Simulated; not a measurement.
## What moves the field gradients of BeH2O2?

Cell of run 1: a structure deposited in the COD, atoms as given.

Space group P2_12_12_1 (No. 19); a = 4.5336, b = 4.6255, c = 7.0384 Å.

| site | Wyckoff | site symmetry | x | y | z |
| --- | --- | --- | --- | --- | --- |
| Be | 4a | 1 | 0.0302 | 0.7077 | 0.6261 |
| H5 | 4a | 1 | 0.2670 | 0.0960 | 0.5983 |
| H9 | 4a | 1 | 0.3520 | 0.4340 | 0.7780 |
| O13 | 4a | 1 | 0.1930 | 0.1040 | 0.0413 |
| O17 | 4a | 1 | 0.1520 | 0.4240 | 0.7294 |

One atom of each set is listed.

Relaxed positions (PBE, cell held):

Be (0.0426, 0.6927, 0.6260)
H5 (0.2764, 0.0904, 0.5790)
H9 (0.3532, 0.4114, 0.7852)
O13 (0.1715, 0.1139, 0.0563)
O17 (0.1562, 0.3945, 0.7260)

All runs are DFT with the program (plane waves and PAW, scalar-relativistic unless spin–orbit coupling is named, Γ-centred meshes, Fermi–Dirac smearing where given) in this cell.

Run 1: PBE, atoms as given; 420 eV, 5×5×3 k-points, smearing 0.02 eV.
Run 2: PBE, atoms relaxed; 420 eV, 5×5×3 k-points, smearing 0.02 eV.
Run 3: r2SCAN, at the relaxed atoms; 500 eV, 5×5×3 k-points, smearing 0.02 eV.
Run 4: PBE, gradients read without the response of the cores, at the relaxed atoms; 420 eV, 5×5×3 k-points, smearing 0.02 eV.
Run 5: LDA, at the relaxed atoms; 420 eV, 5×5×3 k-points, smearing 0.02 eV.

Question: What does each run give, and what moves the gradients most?

Answer: 

```json
{"run": "1", "H5 V_zz (η)": "2.50 (0.08)", "H9 V_zz (η)": "4.01 (0.05)", "O13 V_zz (η)": "11.54 (0.47)", "O17 V_zz (η)": "10.69 (0.48)"}
{"run": "2", "H5 V_zz (η)": "3.38 (0.05)", "H9 V_zz (η)": "3.32 (0.05)", "O13 V_zz (η)": "9.97 (0.53)", "O17 V_zz (η)": "9.86 (0.50)"}
{"run": "3", "H5 V_zz (η)": "3.29 (0.06)", "H9 V_zz (η)": "3.24 (0.05)", "O13 V_zz (η)": "10.41 (0.49)", "O17 V_zz (η)": "10.33 (0.46)"}
{"run": "4", "H5 V_zz (η)": "3.38 (0.05)", "H9 V_zz (η)": "3.32 (0.05)", "O13 V_zz (η)": "10.25 (0.53)", "O17 V_zz (η)": "10.13 (0.50)"}
{"run": "5", "H5 V_zz (η)": "3.43 (0.05)", "H9 V_zz (η)": "3.38 (0.04)", "O13 V_zz (η)": "9.18 (0.54)", "O17 V_zz (η)": "9.08 (0.50)"}
```

V_zz in 10²¹ V/m²; 4 of the 5 sets of like atoms are followed. Against run 1, the gradient tensors on these sites move by at most 5.25 in run 2 (O13), 5.22 in run 3 (O13), 5.22 in run 4 (O13), 5.39 in run 5 (O13). Taken one at a time, the positions of the atoms (as given or relaxed) move the tensors on these sites by up to 5.25 (largest principal value of the change, on O13), the functional (between the two that differ most) by 1.25 (O17), the response of the cores by 0.28 (O13).

In runs 1, 3, 5 the atoms aren't at the calculated equilibrium (largest force 1.8, 0.44, 0.47 eV/Å). The cell isn't the equilibrium one in run 5 (calculated pressure -5 GPa), and the entry's cell may itself be off.

Time and hardware: 5 timed runs behind this (inputs of 20 atoms) needed 20 to 80 s of wall time each (median 22 s), on one thread of Arm Neoverse V1. Launch command: `dft run input.yaml --threads 1 --pin off --max-ram 2560MiB --backend cpu --events-out ev --progress --plain --runs-dir out`. The hosts were shared, so the times are rough. The program was a development build.
